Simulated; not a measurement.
**CsGaH4 — quadrupolar parameters**

The cell is a Materials Project structure (computed, not necessarily an observed phase).

Space group Pnma (No. 62); a = 10.1964, b = 6.1049, c = 8.1117 Å.

```
site  Wyckoff  site symmetry       x       y       z
  Cs       4c            .m.  0.6846  0.2500  0.8357
  Ga       4c            .m.  0.0600  0.2500  0.1963
  H9       4c            .m.  0.9164  0.2500  0.1207
 H13       4c            .m.  0.1713  0.2500  0.0582
 H17       8d              1  0.9207  0.9619  0.6889
```

One atom of each set is listed.

All values are calculated (DFT, PBE, plane waves and PAW, scalar-relativistic, 420 eV cutoff, Γ-centred 3×5×4 k-points, Fermi–Dirac smearing 0.02 eV), not measured.

Conventions: |V_zz| ≥ |V_yy| ≥ |V_xx|, η = (V_xx − V_yy)/V_zz, C_Q = eQV_zz/h.

¹³³Cs: I = 7/2, Q = -3.430 mb; ⁶⁹Ga: I = 3/2, Q = 171.0 mb; H-2: I = 1, Q = 2.858 mb. Quadrupole moments are those of Pyykkö's year-2017 table.

Q: What field gradients does the calculation give at each kind of site?

A: 

```
site  atoms                               first shell  V_xx, V_yy, V_zz (10²¹ V/m²)     η  C_Q (MHz)
  Cs      4                       12 H at 3.20–3.66 Å             0.49, 0.72, -1.21  0.19      0.100
  Ga      4                        4 H at 1.59–1.61 Å             0.50, 1.44, -1.94  0.48      -8.02
  H9      4       1 Ga at 1.59 Å; also 1 Cs at 3.31 Å            -0.51, -0.52, 1.04  0.01      0.072
 H13      4       1 Ga at 1.59 Å; also 1 Cs at 3.20 Å            -0.50, -0.50, 1.00  0.01      0.069
 H17      8  1 Ga at 1.61 Å; also 3 Cs at 3.21–3.32 Å            -0.46, -0.47, 0.93  0.01      0.064
```

At H9, H13 and H17 V_zz points along its bond to Ga (within 1°) in each case.

Without spin–orbit coupling (the program notes it for Cs) the gradients can shift by some per cent, and by up to a factor of two, as the program warns.

Run time: the run behind this (24 atoms in its input) took 79 s (wall time) on one thread of Arm Neoverse V1. Launch command: `dft run input.yaml --threads 1 --pin off --max-ram 2560MiB --backend cpu --events-out ev --progress --plain --runs-dir out`. The host was shared, and the program was a development build.
